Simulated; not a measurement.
## GdMg (Pm-3m): couplings from the magnetic force theorem

```
Gd Mg
1.0
     0.00000    3.82400    3.82400
     3.82400    0.00000    0.00000
     0.00000    3.82400   -3.82400
Gd Mg
2 2
Direct
  0.00000 0.00000 0.00000
  0.50000 0.00000 0.50000
  0.50000 0.50000 0.00000
  0.00000 0.50000 0.50000
```

The geometry is a structure as deposited in COD, repeated to hold the magnetic orders, held fixed and not relaxed.

Settings: PBE, 5×7×5 k mesh, Fermi–Dirac smearing of 0.05 eV. PAW means the program on its default frozen-core files. Site moments are integrated in spheres about the atoms. Start moments (μB): Gd1 7.2, Gd2 -7.2.

Site moments (μB): Gd1 7.19, Gd2 -7.19, Mg3 0.00, Mg4 0.00. Cell moment 0.00 μB.

Couplings come from the force theorem (directions of the magnetic atoms constrained, all else relaxed) on a 5×7×5 mesh, with E = −Σ J e_i·e_j over ordered pairs of unit vectors, so positive J favours parallel moments.

| pair | count | J PAW (meV) |
| --- | --- | --- |
| Gd1–Gd at 3.82 Å, set 1 | 2 | +1.22 |
| Gd1–Gd at 3.82 Å, set 2 | 4 | +3.52 |
| Gd1–Gd at 5.41 Å, set 1 | 4 | -2.11 |
| Gd1–Gd at 5.41 Å, set 2 | 8 | -3.87 |
| Gd1–Gd at 6.62 Å | 8 | -1.99 |
| Gd1–Gd at 7.65 Å, set 1 | 4 | +0.37 |
| Gd1–Gd at 7.65 Å, set 2 | 2 | +0.92 |
| Gd1–Gd at 8.55 Å, set 1 | 8 | +0.73 |
| Gd1–Gd at 8.55 Å, set 2 | 8 | +0.52 |
| Gd1–Gd at 8.55 Å, set 3 | 8 | +0.83 |
| Gd1–Gd at 9.37 Å, set 1 | 8 | +0.86 |
| Gd1–Gd at 9.37 Å, set 2 | 16 | +0.73 |

Pairs at one distance with different couplings are listed as sets.

The program reports that this state isn't the lowest of its own couplings. The gain of the softest rotation is smaller than what its band sum leaves out of a whole turn, though, so more bands could change its sign.

The couplings come from one mesh, and their convergence in k wasn't tested.

Without U a semilocal functional puts the f levels too near the Fermi level, which can change moments and the order of magnetic states; site and cell moments are spin moments. The runs typed with the search for lower states off end where their start leads. Spin–orbit coupling is left out although heavy atoms are present. With open f shells a run can end in a state that isn't the lowest. The magnetic state is the one that this cell and start allow. It needn't be the compound's measured order, which may need a larger cell or be absent.

The run behind this (4 atoms in its input) took 3.2 min of wall time on 2 threads of Intel Xeon Platinum 8259CL (Skylake/Cascade Lake), with a peak memory of 1.6 GiB. Command: `dft run input.yaml --threads 2 --pin off --max-ram 6144MiB --backend cpu --events-out ev --progress --plain --runs-dir out`. The host was shared with other jobs. The program was a development build.
